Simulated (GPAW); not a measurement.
Crystal: LuTe.

```
Lu Te
1.0
     0.00000    2.98050    2.98050
     2.98050    0.00000    2.98050
     2.98050    2.98050    0.00000
Lu Te
1 1
Cartesian
  0.0000 0.0000 0.0000
  2.9805 2.9805 2.9805
```

```yaml
Program: GPAW 26.7.0
Task: single point
Functional: PBE
Potentials_or_basis: GPAW PAW data sets (gpaw-data 1.2.1)
Cutoff: 800 eV
Basis: pw
k_mesh: 8 × 8 × 8
Occupations: fermi-dirac, width 0.05 eV
Spin: no spin polarisation
```

On this cell: pressure 3.0 GPa; largest force zero by symmetry; band gap on the k mesh none (metal or under the smearing width).

The same run follows on a disturbed copy (atoms moved at random, drawn with an rms of 0.05 Å):

```
CELL_PARAMETERS angstrom
0.00000 2.98050 2.98050
2.98050 0.00000 2.98050
2.98050 2.98050 0.00000
ATOMIC_POSITIONS crystal
Lu 0.99292 0.99845 0.01098
Te 0.49355 0.50830 0.50831
```

Q: What changes?

A: The energy (extrapolated to zero smearing) moves by +2.4 meV/atom; pressure 3.1 GPa; largest force 0.248 eV/Å; band gap on the k mesh none (metal or under the smearing width).

Forces on the atoms (eV/Å):
```
Lu   0.138 -0.039  0.202
Te  -0.138  0.039 -0.202
```

Stress tensor (GPa, compression positive):
```
 3.05  0.00 -0.01
 0.00  3.00  0.00
-0.01  0.00  3.12
```

Caveats: one-centre terms of the f shell are cut off.

Timing: of two timed runs behind this (PBE single point; inputs of 2 atoms), the shorter took 32 s of wall time and the longer 4.3 min, on one thread of Intel Xeon Platinum 8488C (Sapphire Rapids). The hosts were shared with other jobs, which can slow a run.
